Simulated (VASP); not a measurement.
# SiO2 (Quartz) (P3_121) in VASP: further runs

The runs below take SiO2 (Quartz) through band structure, dielectric tensor, with r2SCAN, TB-mBJ, PBE.

Program: VASP 6.6.1. These are calculated values, not measurements. Logs are shortened: lines on timing, memory, paths and dates and some standing lists are left out, and cuts for length are marked.

**1. The crystal as given**

Symmetry: P3_121, No. 152, trigonal system. Conventional cell: a = 4.949 Å, b = 4.949 Å, c = 5.444 Å, α = 90.00°, β = 90.00°, γ = 120.00°. Si (site symmetry 2) is surrounded by 4 O at 1.62 Å. O (site symmetry 1) has 2 Si at 1.62 Å as nearest neighbours.

**2. Band structure, r2SCAN**

The input, INCAR:

```
  PREC = Accurate
  ENCUT = 520
  EDIFF = 1E-6
  ISMEAR = 0
  SIGMA = 0.03
  LREAL = F
  LASPH = T
  NELM = 80
  ALGO = Normal
  ISIF = 2
  LWAVE = F
  LCHARG = F
  METAGGA = R2SCAN
  LMIXTAU = T
  NBANDS = 34
  KPAR = 4
```

The input, KPOINTS:

```
regular mesh
0
Gamma
  6 6 5
```

The input, POSCAR:

```
SiO2                                    
1.0
    4.9492927062      0.0000000000      0.0000000000
   -2.4746463531      4.2862132143      0.0000000000
   -0.0000000000      0.0000000000      5.4443870496
  Si              O             
     3     6
Direct
     0.5301790380990701    1.0000000000000000    0.3333333332999970
     0.0000000000000000    0.5301790380990701    0.6666666667000030
     0.4698209619009299    0.4698209619009299    0.0000000000000000
     0.1450507519331771    0.4127928090358781    0.8814986889813832
     0.5872071909641220    0.7322579428972990    0.2148320222813802
     0.2677420571027010    0.8549492480668229    0.5481653556813861
     0.4127928090358781    0.1450507519331771    0.1185013110186168
     0.7322579428972990    0.5872071909641220    0.7851679777186198
     0.8549492480668229    0.2677420571027010    0.4518346443186139
```

The input, KPOINTS_OPT:

```
explicit points
213
Reciprocal
 0.0000000000  0.0000000000  0.0000000000 1
 0.0357142857  0.0000000000  0.0000000000 1
 0.0714285714  0.0000000000  0.0000000000 1
 0.1071428571  0.0000000000  0.0000000000 1
 0.1428571429  0.0000000000  0.0000000000 1
 0.1785714286  0.0000000000  0.0000000000 1
[... 205 lines left out ...]
 0.5000000000  0.0000000000  0.0301309800 1
 0.5000000000  0.0000000000 -0.0301309800 1
```

Potentials or basis: VASP PAW PBE potentials, release 64 (Si, O).

On the command line:

```
$ cat potpaw_PBE.64/Si/POTCAR potpaw_PBE.64/O/POTCAR > POTCAR
$ mpirun -np 4 vasp_std > vasp.out
```

OUTCAR:

```text
PREC = Accurate
   ENCUT = 520
   EDIFF = 1E-6
   ISMEAR = 0
   LREAL = F
   LASPH = T
   NELM = 80
   ISIF = 2
   METAGGA = R2SCAN

 ion  position               nearest neighbor table
   1  0.530  0.000  0.333-   5 1.62   9 1.62   7 1.62   6 1.62   3 3.08   3 3.08   2 3.08   2 3.08

   2  0.000  0.530  0.667-   6 1.62   8 1.62   4 1.62   9 1.62   3 3.08   3 3.08   1 3.08   1 3.08

   3  0.470  0.470  0.000-   7 1.62   4 1.62   5 1.62   8 1.62   1 3.08   1 3.08   2 3.08   2 3.08

   4  0.145  0.413  0.881-   3 1.62   2 1.62
   5  0.587  0.732  0.215-   1 1.62   3 1.62
   6  0.268  0.855  0.548-   2 1.62   1 1.62
   7  0.413  0.145  0.119-   3 1.62   1 1.62
   8  0.732  0.587  0.785-   2 1.62   3 1.62
   9  0.855  0.268  0.452-   1 1.62   2 1.62

  LATTYP: Found a hexagonal cell.
 ALAT       =     4.9492927062
 C/A-ratio  =     1.1000333528

  Lattice vectors:

 A1 = (   4.9492927062,   0.0000000000,   0.0000000000)
 A2 = (  -2.4746463531,   4.2862132143,   0.0000000000)
 A3 = (   0.0000000000,   0.0000000000,   5.4443870496)

Analysis of symmetry for initial positions (statically):
=====================================================================
 Subroutine PRICEL returns:
 Original cell was already a primitive cell.

 Routine SETGRP: Setting up the symmetry group for a
 hexagonal supercell.

 Subroutine GETGRP returns: Found  6 space group operations
 (whereof  2 operations were pure point group operations)
 out of a pool of 24 trial point group operations.

The static configuration has the point symmetry C_2 .
 The point group associated with its full space group is D_3 .

Analysis of symmetry for dynamics (positions and initial velocities):
=====================================================================
 Subroutine PRICEL returns:
 Original cell was already a primitive cell.

 Routine SETGRP: Setting up the symmetry group for a
 hexagonal supercell.

 Subroutine GETGRP returns: Found  6 space group operations
 (whereof  2 operations were pure point group operations)
 out of a pool of 24 trial point group operations.

The dynamic configuration has the point symmetry C_2 .
 The point group associated with its full space group is D_3 .

 Subroutine INISYM returns: Found  6 space group operations
 (whereof  2 operations are pure point group operations),
 and found     1 'primitive' translations

----------------------------------------------------------------------------------------

                                     Primitive cell

  volume of cell :     115.4957

  direct lattice vectors                    reciprocal lattice vectors
     4.949292706  0.000000000  0.000000000     0.202049072  0.116653086  0.000000000
    -2.474646353  4.286213214  0.000000000     0.000000000  0.233306173  0.000000000
     0.000000000  0.000000000  5.444387050     0.000000000  0.000000000  0.183675406

  length of vectors
     4.949292706  4.949292706  5.444387050     0.233306173  0.233306173  0.183675406

  position of ions in fractional coordinates (direct lattice)
     0.530179038  0.000000000  0.333333333
     0.000000000  0.530179038  0.666666667
     0.469820962  0.469820962  0.000000000
     0.145050752  0.412792809  0.881498689
     0.587207191  0.732257943  0.214832022
     0.267742057  0.854949248  0.548165356
     0.412792809  0.145050752  0.118501311
     0.732257943  0.587207191  0.785167978
     0.854949248  0.267742057  0.451834644

  ion indices of the primitive-cell ions
   primitive index   ion index
                 1           1
                 2           2
                 3           3
                 4           4
                 5           5
                 6           6
                 7           7
                 8           8
                 9           9

----------------------------------------------------------------------------------------

 KPOINTS: regular mesh

Automatic generation of k-mesh.
 Grid dimensions read from file:
 generate k-points for:    6    6    5

 Generating k-lattice:

  Cartesian coordinates                     Fractional coordinates (reciprocal lattice)
     0.033674845  0.019442181  0.000000000     0.166666667  0.000000000  0.000000000
     0.000000000  0.038884362  0.000000000     0.000000000  0.166666667  0.000000000
     0.000000000  0.000000000  0.036735081     0.000000000  0.000000000  0.200000000

  Length of vectors
     0.038884362  0.038884362  0.036735081

  Shift w.r.t. Gamma in fractional coordinates (k-lattice)
     0.000000000  0.000000000  0.000000000

 Subroutine IBZKPT returns following result:
 ===========================================

 Found     27 irreducible k-points:

 Following reciprocal coordinates:
            Coordinates               Weight
  0.000000  0.000000  0.000000      1.000000
  0.166667  0.000000  0.000000      6.000000
  0.333333  0.000000  0.000000      6.000000
  0.500000  0.000000  0.000000      3.000000
  0.166667  0.166667  0.000000      6.000000
  0.333333  0.166667  0.000000     12.000000
[... 16 lines left out ...]
  0.500000  0.000000  0.400000      6.000000
  0.166667  0.166667  0.400000     12.000000
 [... further k-points ...]
   k-points           NKPTS =     27   k-points in BZ     NKDIM =     27   number of bands    NBANDS=     34
   number of dos      NEDOS =    301   number of ions     NIONS =      9
   total plane-waves  NPLWV =  64000
   dimension x,y,z NGX =    40 NGY =   40 NGZ =   40
   dimension x,y,z NGXF=    80 NGYF=   80 NGZF=   80
   ions per type =               3   6
   NGX,Y,Z   is equivalent  to a cutoff of  13.44, 13.44, 12.21 a.u.
   NGXF,Y,Z  is equivalent  to a cutoff of  26.87, 26.87, 24.43 a.u.
 SYSTEM =  unknown system
   PREC   = accura    normal or accurate (medium, high low for compatibility)
   ISTART =      0    job   : 0-new  1-cont  2-samecut
   ICHARG =      2    charge: 1-file 2-atom 10-const
   ISPIN  =      1    spin polarized calculation?
   LNONCOLLINEAR =      F non collinear calculations
   LSORBIT =      F    spin-orbit coupling
   LASPH  =      T    aspherical Exc in radial PAW
   ENCUT  =  520.0 eV  38.22 Ry    6.18 a.u.   9.20  9.20 10.12*2*pi/ulx,y,z
   NELM   =     80;   NELMIN=  2; NELMDL= -5     # of ELM steps
   EDIFF  = 0.1E-05   stopping-criterion for ELM
   LREAL  =      F    real-space projection
   EDIFFG = 0.1E-04   stopping-criterion for IOM
   NSW    =      0    number of steps for IOM
   IBRION =     -1    ionic relax: 0-MD 1-quasi-New 2-CG
   NFREE  =      0    steps in history (QN), initial steepest desc. (CG)
   ISIF   =      2    stress and relaxation
   ISYM   =      2    0-nonsym 1-usesym 2-fastsym
   POTIM  = 0.5000    time-step for ionic-motion
   TEBEG  =    0.0;   TEEND  =   0.0 temperature during run
   PSTRESS=    0.0 pullay stress
   NELECT =      48.0000    total number of electrons
   NUPDOWN=      -1.0000    fix difference up-down
   EMIN   =  10.00;   EMAX   =-10.00  energy-range for DOS
   EFERMI =   0.00;   METHOD = LEGACY
   ISMEAR =     0;   SIGMA  =   0.03  broadening in eV -4-tet -1-fermi 0-gaus
   EFERMI_NEDOS =   21; number of points for ismear=-14 and -15
   IALGO  =     38    algorithm
   IMIX   =      4    mixing-type and parameters
     AMIX     =   0.40;   BMIX     =  1.00
     AMIX_MAG =   1.60;   BMIX_MAG =  1.00
  volume/ion in A,a.u.               =      12.83        86.60
  Fermi-wavevector in a.u.,A,eV,Ry     =   1.221706  2.308689 20.307578  1.492565
  Thomas-Fermi vector in A             =   2.356879
   LORBIT       =      0    0 simple, 1 ext, 2 COOP (PROOUT), +10 PAW based schemes
   METAGGA = R2SCAN    functional components
   LHFCALC =     F    Hartree Fock is set to
   AEXX    =    0.0000 exact exchange contribution
   IVDW    =     0    specifies the selected vdW correction
   LEPSILON=     F    determine dielectric tensor
   LRPA    =     F    only Hartree local field effects (RPA)
 non-spin polarized calculation
 Gauss-broadening in eV      SIGMA  =   0.03
  energy-cutoff  :      520.00
  volume of cell :      115.50
 maximum number of plane-waves:      3132
 NGX is ok and might be reduce to    40
   NGX = 19   NGY = 19   NGZ = 21

 number of electron      47.9999999 magnetization

 Free energy of the ion-electron system (eV)
  ---------------------------------------------------
  ext. energy  EPLUGINS =         0.00000000
  ---------------------------------------------------
  free energy    TOTEN  =       -89.41854981 eV

  energy without entropy =      -89.41854981  energy(sigma->0) =      -89.41854981

 E-fermi :   0.6634     XC(G=0):  -9.6236

 val. band max:        0.4823600779   @ k =   0.3333   0.3333   0.0000
 cond. band min:       6.9643844345   @ k =   0.0000   0.0000   0.0000
 fundamental gap:      6.4820243565
 Fermi energy:         0.6634284845

 k-point     1 :       0.0000    0.0000    0.0000
  band No.  band energies     occupation
      1     -19.8217      2.00000
      2     -18.3498      2.00000
      3     -18.3498      2.00000
      4     -17.7413      2.00000
      5     -17.7180      2.00000
      6     -17.7180      2.00000
[... 26 lines left out ...]
     33      13.9426      0.00000
     34      13.9426      0.00000

 k-point     2 :       0.1667    0.0000    0.0000
  band No.  band energies     occupation
      1     -19.7421      2.00000
      2     -18.4372      2.00000
      3     -18.3391      2.00000
      4     -17.7667      2.00000
      5     -17.7329      2.00000
      6     -17.7187      2.00000
[... 26 lines left out ...]
     33      13.7017      0.00000
     34      13.8417      0.00000

 k-point     3 :       0.3333    0.0000    0.0000
  band No.  band energies     occupation
      1     -19.5291      2.00000
      2     -18.6809      2.00000
      3     -18.3164      2.00000
      4     -17.7942      2.00000
      5     -17.7572      2.00000
      6     -17.7339      2.00000
[... 26 lines left out ...]
     33      13.6109      0.00000
     34      13.7940      0.00000
[... 704 lines left out ...]
 k-point    23 :       0.5000    0.0000    0.4000
  band No.  band energies     occupation
      1     -19.2889      2.00000
      2     -18.8573      2.00000
      3     -18.4080      2.00000
      4     -17.8186      2.00000
      5     -17.7611      2.00000
      6     -17.7363      2.00000
[... 26 lines left out ...]
     33      12.8733      0.00000
     34      13.2724      0.00000

 k-point    24 :       0.1667    0.1667    0.4000
  band No.  band energies     occupation
      1     -19.3736      2.00000
      2     -19.0572      2.00000
      3     -18.0942      2.00000
      4     -17.7882      2.00000
      5     -17.7514      2.00000
      6     -17.7314      2.00000
[... 26 lines left out ...]
     33      13.2042      0.00000
     34      13.4753      0.00000

 [... further k-points ...]
[... 5 lines left out ...]
  --------------------------------------------------------------------------------------
  -------------------------------------------------------------------------------------
  Total       -1.9892889     -1.9892889     -1.9652188     -0.0000000      0.0000000      0.0000000
  in kB      -27.5957715    -27.5957715    -27.2618662     -0.0000000      0.0000000      0.0000000
  external PRESSURE =     -27.4844697 kB  Pullay stress =       0.0000000 kB

 VOLUME and BASIS-vectors are now :
 -----------------------------------------------------------------------------
  energy-cutoff  :      520.00
  volume of cell :      115.50
      direct lattice vectors                 reciprocal lattice vectors
     4.949292706  0.000000000  0.000000000     0.202049072  0.116653086  0.000000000
    -2.474646353  4.286213214  0.000000000     0.000000000  0.233306173  0.000000000
     0.000000000  0.000000000  5.444387050     0.000000000  0.000000000  0.183675406

 POSITION                                       TOTAL-FORCE (eV/Angst)
 -----------------------------------------------------------------------------------
      2.62401      0.00000      1.81480         0.029824      0.000000     -0.000000
     -1.31201      2.27246      3.62959        -0.014912      0.025828     -0.000000
      1.16264      2.01375      0.00000        -0.014912     -0.025828     -0.000000
     -0.30362      1.76932      4.79922         0.075128      0.145984     -0.088429
      1.09418      3.13861      1.16963        -0.163990     -0.007929     -0.088429
     -0.79056      3.66449      2.98442         0.088862     -0.138055     -0.088429
      1.68408      0.62172      0.64517         0.088862      0.138055      0.088429
      2.17103      2.51690      4.27476         0.075128     -0.145984      0.088429
      3.56883      1.14760      2.45996        -0.163990      0.007929      0.088429
 -----------------------------------------------------------------------------------
    total drift:                                0.000042      0.000073     -0.000000

  FREE ENERGIE OF THE ION-ELECTRON SYSTEM (eV)
  ---------------------------------------------------
  free  energy   TOTEN  =       -89.4185498058 eV

  energy  without entropy=      -89.4185498058  energy(sigma->0) =      -89.41854981
```

It took 4.2 min on 4 MPI ranks of Intel Xeon 6975P-C (Granite Rapids), shared host; peak memory 0.34 GiB.

What came out:

```yaml
Free_energy: -89.4185 eV
Pressure: -2.7 GPa
Largest_force: 0.186 eV/Å
Band_gap_on_the_k_mesh: 6.48 eV, indirect (least direct gap 6.79 eV)
Band_gap_along_the_path: 6.48 eV, indirect (least direct gap 6.77 eV)
```

Forces on the atoms (eV/Å):
```
Si   0.030  0.000  0.000
Si  -0.015  0.026  0.000
Si  -0.015 -0.026  0.000
O    0.075  0.146 -0.088
O   -0.164 -0.008 -0.088
O    0.089 -0.138 -0.088
O    0.089  0.138  0.088
O    0.075 -0.146  0.088
O   -0.164  0.008  0.088
```

Levels at the corners of the path, in eV from the valence-band top:
```tsv
point	band 22	band 23	band 24	band 25	band 26	band 27
Γ	-0.70	-0.30	-0.30	6.48	9.98	9.98
M	-0.77	-0.27	-0.04	8.82	9.57	10.36
M	-0.77	-0.27	-0.04	8.82	9.57	10.36
K	-0.43	-0.43	0.00	9.49	9.49	10.04
K	-0.43	-0.43	0.00	9.49	9.49	10.04
Γ	-0.70	-0.30	-0.30	6.48	9.98	9.98
Γ	-0.70	-0.30	-0.30	6.48	9.98	9.98
A	-0.22	-0.22	-0.09	8.48	8.48	9.67
A	-0.22	-0.22	-0.09	8.48	8.48	9.67
L	-0.84	-0.60	-0.19	9.58	10.05	10.23
L	-0.84	-0.60	-0.19	9.58	10.05	10.23
H	-0.76	-0.57	-0.57	9.69	10.40	10.40
H	-0.76	-0.57	-0.57	9.69	10.40	10.40
A	-0.22	-0.22	-0.09	8.48	8.48	9.67
L	-0.84	-0.60	-0.19	9.58	10.05	10.23
M	-0.77	-0.27	-0.04	8.82	9.57	10.36
K	-0.43	-0.43	0.00	9.49	9.49	10.04
H	-0.76	-0.57	-0.57	9.69	10.40	10.40
```

Caveat: the PAW data sets were made with another functional, which shifts forces and pressure a little.

**3. Band structure, TB-mBJ**

POSCAR is that of step 2.

The input, INCAR.step1:

```
  PREC = Accurate
  ENCUT = 520
  EDIFF = 1E-5
  ISMEAR = 0
  SIGMA = 0.03
  LREAL = F
  LASPH = T
  NELM = 80
  ALGO = Normal
  ISIF = 2
  LWAVE = T
  LCHARG = F
  NBANDS = 34
  KPAR = 4
  GGA = PE
```

The input, INCAR.step2:

```
  PREC = Accurate
  ENCUT = 520
  EDIFF = 1E-6
  ISMEAR = 0
  SIGMA = 0.03
  LREAL = F
  LASPH = T
  NELM = 80
  ALGO = Normal
  ISIF = 2
  LWAVE = F
  LCHARG = F
  METAGGA = MBJ
  NBANDS = 34
  KPAR = 4
  ISTART = 1
```

KPOINTS is that of step 2.

KPOINTS_OPT is that of step 2.

Potentials or basis: VASP PAW PBE potentials, release 64 (Si, O).

On the command line:

```
$ cat potpaw_PBE.64/Si/POTCAR potpaw_PBE.64/O/POTCAR > POTCAR
$ cp INCAR.step1 INCAR
$ mpirun -np 4 vasp_std > vasp.out
$ cp INCAR.step2 INCAR
$ mpirun -np 4 vasp_std > vasp.out
```

Wall time 2.6 min (4 MPI ranks of Intel Xeon 6975P-C (Granite Rapids), shared host); peak memory 0.34 GiB.

It converged, with:

```yaml
Band_gap_on_the_k_mesh: 8.40 eV, indirect (least direct gap 8.62 eV)
Band_gap_along_the_path: 8.40 eV, indirect (least direct gap 8.61 eV)
```

Levels at the corners of the path, in eV from the valence-band top:
| point | band 21 | band 22 | band 23 | band 24 | band 25 | band 26 | band 27 | band 28 |
| --- | --- | --- | --- | --- | --- | --- | --- | --- |
| Γ | -0.85 | -0.63 | -0.22 | -0.22 | 8.40 | 11.94 | 11.95 | 12.30 |
| M | -0.84 | -0.65 | -0.23 | -0.04 | 10.42 | 11.29 | 11.99 | 12.35 |
| M | -0.84 | -0.65 | -0.23 | -0.04 | 10.42 | 11.29 | 11.99 | 12.35 |
| K | -1.01 | -0.38 | -0.38 | 0.00 | 11.11 | 11.11 | 11.75 | 12.93 |
| K | -1.01 | -0.38 | -0.38 | 0.00 | 11.11 | 11.11 | 11.75 | 12.93 |
| Γ | -0.85 | -0.63 | -0.22 | -0.22 | 8.40 | 11.94 | 11.95 | 12.30 |
| Γ | -0.85 | -0.63 | -0.22 | -0.22 | 8.40 | 11.94 | 11.95 | 12.30 |
| A | -0.99 | -0.22 | -0.22 | -0.09 | 10.24 | 10.24 | 12.04 | 12.31 |
| A | -0.99 | -0.22 | -0.22 | -0.09 | 10.24 | 10.24 | 12.04 | 12.31 |
| L | -0.73 | -0.71 | -0.51 | -0.17 | 10.68 | 11.42 | 12.40 | 12.65 |
| L | -0.73 | -0.71 | -0.51 | -0.17 | 10.68 | 11.42 | 12.40 | 12.65 |
| H | -0.78 | -0.63 | -0.45 | -0.45 | 10.67 | 12.10 | 12.10 | 12.69 |
| H | -0.78 | -0.63 | -0.45 | -0.45 | 10.67 | 12.10 | 12.10 | 12.69 |
| A | -0.99 | -0.22 | -0.22 | -0.09 | 10.24 | 10.24 | 12.04 | 12.31 |
| L | -0.73 | -0.71 | -0.51 | -0.17 | 10.68 | 11.42 | 12.40 | 12.65 |
| M | -0.84 | -0.65 | -0.23 | -0.04 | 10.42 | 11.29 | 11.99 | 12.35 |
| K | -1.01 | -0.38 | -0.38 | 0.00 | 11.11 | 11.11 | 11.75 | 12.93 |
| H | -0.78 | -0.63 | -0.45 | -0.45 | 10.67 | 12.10 | 12.10 | 12.69 |

Caveat: the PAW data sets were made with another functional, which shifts forces and pressure a little.

[end of part 1 of 2]
